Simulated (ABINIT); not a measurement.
GeS, 4 atoms in the cell. Symmetry: Cmcm, No. 63, orthorhombic system. Conventional cell: a = 3.868 Å, b = 11.058 Å, c = 3.862 Å, α = 90.00°, β = 90.00°, γ = 90.00°. Ge (site symmetry m2m) is surrounded by 1 S at 2.35 Å. Around S (site symmetry m2m) lie 1 Ge at 2.35 Å. Measurements of this composition are mostly on another form, of space group No. 62.

| Property | Result |
| --- | --- |
| Program | ABINIT 10.8.3 (patched build) |
| Task | single point |
| Functional | PBE |
| Potentials or basis | JTH PAW PBE v2.0 |
| Cutoff | 599 eV |
| k mesh | 7 × 7 × 7 |
| Occupations | fermi-dirac, width 0.05 eV |
| Spin | no spin polarisation |
| Fine-grid cutoff | 1197.3 eV |

Potentials or basis: JTH PAW PBE v2.0.

Run with:

```sh
$ abinit run.abi > log 2>&1
```

Hardware: 1 thread of Intel(R) Xeon(R) Platinum 8259CL CPU @ 2.50GHz (Skylake/Cascade Lake), with other jobs on the host.

Q: How long does it take, and how much memory?

A: Wall time 4.2 min on 1 thread of Intel(R) Xeon(R) Platinum 8259CL CPU @ 2.50GHz (Skylake/Cascade Lake), with other jobs on the host, peak memory 0.27 GiB. Counts: scf iterations 14, mpi ranks 1, k points 64, bands 24, plane waves 2764.
